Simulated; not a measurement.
Runs of the program on Ac. Symmetry: Fm-3m, No. 225, cubic system. Conventional cell: a = 5.311 Å, b = 5.311 Å, c = 5.311 Å, α = 90.00°, β = 90.00°, γ = 90.00°. Ac (site symmetry m-3m) is surrounded by 12 Ac at 3.76 Å.

```csv
task,level,U,hubbard projectors,double counting,points for each segment of the path,gap on the mesh (eV),pressure (GPa)
density of states,PBE+U,Ac f U = 4 eV,ortho-atomic (the default),fll (the default),-,none,(a)
density of states,PBE,-,-,-,-,none,6.3
density of states,PBE+U,Ac f U = 8 eV,ortho-atomic (the default),fll (the default),-,none,13.5
band structure,PBEsol,-,-,-,14,none,(b)
density of states,PBE+U,Ac f U = 5 eV,ortho-atomic (the default),fll (the default),-,none,11.2
```

Alike in all rows: potentials or basis built-in PAW earlier set; no spin polarisation; cell as given; k mesh 9 × 9 × 9; cutoff (eV) 590; smearing fermi-dirac 0.05 eV.

Question: Fill in the values left out.

Answer: (a) 10.4; (b) 3.8.

Caveats: spin-orbit coupling is left out, which moves the levels of the heavy elements; the magnetic or orbital state may not be the lowest (some runs); U without spin polarisation on a metal has little footing (some runs); the U is typed as a test and isn't derived for this compound (some runs); the PAW data sets come from PBE, with cores solved anew for the run's functional, which leaves a small shift of forces and pressure (some runs).

A k mesh can miss the band edges, and the runs leave out spin-orbit coupling on Ac.

A gap of «none» marks a metal or a gap under the smearing width.

Timing: 5 timed runs behind this took 0.91 to 1.3 s of wall time each (median 1.3 s), on 2 threads of AMD EPYC 9R45 (Zen 5). For example: PBEsol band structure, 1.3 s. Launch command: `dft run input.yaml --threads 2 --pin off --max-ram 5632MiB --backend cpu --events-out ev --progress --plain --runs-dir out`. The hosts were shared, so the times are rough. The program was a development build.
